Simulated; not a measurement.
Geometry optimisation: input, command and trajectory.

```yaml
crystal:
  lattice:
    - [4.6926833995, 0.0, 0.0]
    - [0.0, 4.6926833995, 0.0]
    - [0.0, 0.0, 3.1836046214]
  atoms:
    - { symbol: Rh, position: [0.0, 0.0, 0.0] }
    - { symbol: Rh, position: [0.5, 0.5, 0.5] }
    - { symbol: O, position: [0.3072203511, 0.3072203511, 0.0] }
    - { symbol: O, position: [0.1927796489, 0.8072203511, 0.5] }
    - { symbol: O, position: [0.6927796489, 0.6927796489, 0.0] }
    - { symbol: O, position: [0.8072203511, 0.1927796489, 0.5] }
basis:
  ecutwfc: 420
kpoints:
  mp_grid: { grid: [8, 8, 12] }
hamiltonian:
  xc: pbe
scf:
  occupations: { method: gaussian, width: 0.1 }
output:
  forces: true
  stress: true
  eigenvalues: true
relax:
  adjacent_minimum: "off"
  f_tol: 0.01
  max_steps: 30
  cell: { stress_tol: 0.1, fix: [volume] }
```

```bash
dft run input.yaml --threads 1 --pin off --max-ram 2560MiB --backend cpu --events-out ev --progress --plain --runs-dir out
```

The calculation used an electronic-structure code, DFT PBE, scalar-relativistic, plane waves, PAW.

The volume is held at 1.1 times that of the relaxed cell.

Of 5 frames 4 are shown, positions in Å and forces in eV/Å; the SCF threshold varies from step to step. Steps run on the plane waves of an earlier cell, with a Pulay correction in the pressure. The basis is chosen afresh for the last frame, the zero of the energies, and at times for earlier ones too; energy and pressure step there, also at an unchanged geometry.

```xyz
6
Lattice="4.6927 0.0000 0.0000 0.0000 4.6927 0.0000 0.0000 0.0000 3.1836" Properties=species:S:1:pos:R:3:forces:R:3 pbc="T T T" step=1 free_energy_over_end_meV_per_atom=0.61 pressure_GPa=-17.84
Rh    0.0000    0.0000    0.0000    0.0000    0.0000    0.0000
Rh    2.3463    2.3463    1.5918    0.0000    0.0000    0.0000
O     1.4417    1.4417    0.0000    0.0695    0.0695    0.0000
O     0.9047    3.7880    1.5918   -0.0695    0.0695    0.0000
O     3.2510    3.2510    0.0000   -0.0695   -0.0695    0.0000
O     3.7880    0.9047    1.5918    0.0695   -0.0695    0.0000
6
Lattice="4.7048 0.0000 0.0000 0.0000 4.7048 0.0000 0.0000 0.0000 3.1672" Properties=species:S:1:pos:R:3:forces:R:3 pbc="T T T" step=2 free_energy_over_end_meV_per_atom=0.20 pressure_GPa=-17.57
Rh    0.0000    0.0000    0.0000    0.0000    0.0000    0.0000
Rh    2.3524    2.3524    1.5836    0.0000    0.0000    0.0000
O     1.4443    1.4443    0.0000    0.0668    0.0668    0.0000
O     0.9081    3.7967    1.5836   -0.0668    0.0668    0.0000
O     3.2605    3.2605    0.0000   -0.0668   -0.0668    0.0000
O     3.7967    0.9081    1.5836    0.0668   -0.0668    0.0000
6
Lattice="4.7055 0.0000 0.0000 0.0000 4.7055 0.0000 0.0000 0.0000 3.1663" Properties=species:S:1:pos:R:3:forces:R:3 pbc="T T T" step=3 free_energy_over_end_meV_per_atom=0.03 pressure_GPa=-17.44
Rh    0.0000    0.0000    0.0000    0.0000    0.0000    0.0000
Rh    2.3527    2.3527    1.5832    0.0000    0.0000    0.0000
O     1.4473    1.4473    0.0000    0.0198    0.0198    0.0000
O     0.9054    3.8001    1.5832   -0.0198    0.0198    0.0000
O     3.2581    3.2581    0.0000   -0.0198   -0.0198    0.0000
O     3.8001    0.9054    1.5832    0.0198   -0.0198    0.0000
6
Lattice="4.7054 0.0000 0.0000 0.0000 4.7054 0.0000 0.0000 0.0000 3.1665" Properties=species:S:1:pos:R:3:forces:R:3 pbc="T T T" step=5 free_energy_over_end_meV_per_atom=0.00 pressure_GPa=-17.38
Rh    0.0000    0.0000    0.0000    0.0000    0.0000    0.0000
Rh    2.3527    2.3527    1.5832    0.0000    0.0000    0.0000
O     1.4486    1.4486    0.0000   -0.0001   -0.0001    0.0000
O     0.9041    3.8013    1.5832    0.0001   -0.0001    0.0000
O     3.2568    3.2568    0.0000    0.0001    0.0001    0.0000
O     3.8013    0.9041    1.5832   -0.0001    0.0001    0.0000
```

It took 55 s on 1 thread of Arm Neoverse V2, with other jobs on the host, peak memory 0.46 GiB.

Spin polarisation was left out, and a magnetic state may lie lower.